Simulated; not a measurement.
Level of theory: DFT PBE, scalar-relativistic, plane waves, PAW. All cells share a 420 eV cutoff and Γ-centred k meshes spaced at most about 0.3 Å⁻¹ (about 0.25 or finer for metals, 2π included). No spin polarisation.

Temperature and zero-point effects are left out.

Two relaxed structures of SnSe2:

A.

```
CELL_PARAMETERS angstrom
3.87175 0.00000 0.00000
-1.93587 3.35303 0.00000
0.00000 0.00000 6.98808
ATOMIC_POSITIONS crystal
Sn 0.00000 0.00000 0.00000
Se 0.33333 0.66667 0.22815
Se 0.66667 0.33333 0.77185
```

B.

```
CELL_PARAMETERS angstrom
0.00000 3.98979 5.96458
1.94323 0.00000 5.96458
1.94323 3.98979 0.00000
ATOMIC_POSITIONS crystal
Sn 0.00000 0.00000 0.00000
Se 0.34165 0.34165 0.65835
Se 0.65835 0.65835 0.34165
```

Question: Which would you expect to be lower, and how large is the difference?

Answer: A is lower, by 0.35 eV/atom. A has the cadmium iodide type, space group P-3m1 (No. 164), 30.2 Å³/atom and a gap of 0.70 eV on its mesh; B has space group Fmmm (No. 69), 30.8 Å³/atom and no gap. Counting Se atoms around Sn (those within 1.25 times the shortest such distance or 1.15 times the sum of covalent radii), A has Sn 6 and B has Sn 4. In A, Sn has 6 Se at 2.75 Å; Se is surrounded by 3 Sn at 2.75 Å. In B, around Sn lie 4 Se at 2.71 Å; Se has 2 Sn at 2.71 Å and 2 Se at 2.93 Å. Origin: A, reached from a cell as deposited in COD, among other starts; B, invented. Checks on A: no imaginary mode on a 2×2×1 q mesh.

No dispersion correction is applied, so the spacing and binding between layers, chains or molecules are poorly described (P-3m1, Fmmm), and this can change margins and order among such cells. Kohn–Sham gaps at this level usually fall short of measured ones. The zero gap of Fmmm may come from the functional, which often closes small gaps. Cells relaxed within their symmetry can be saddle points.
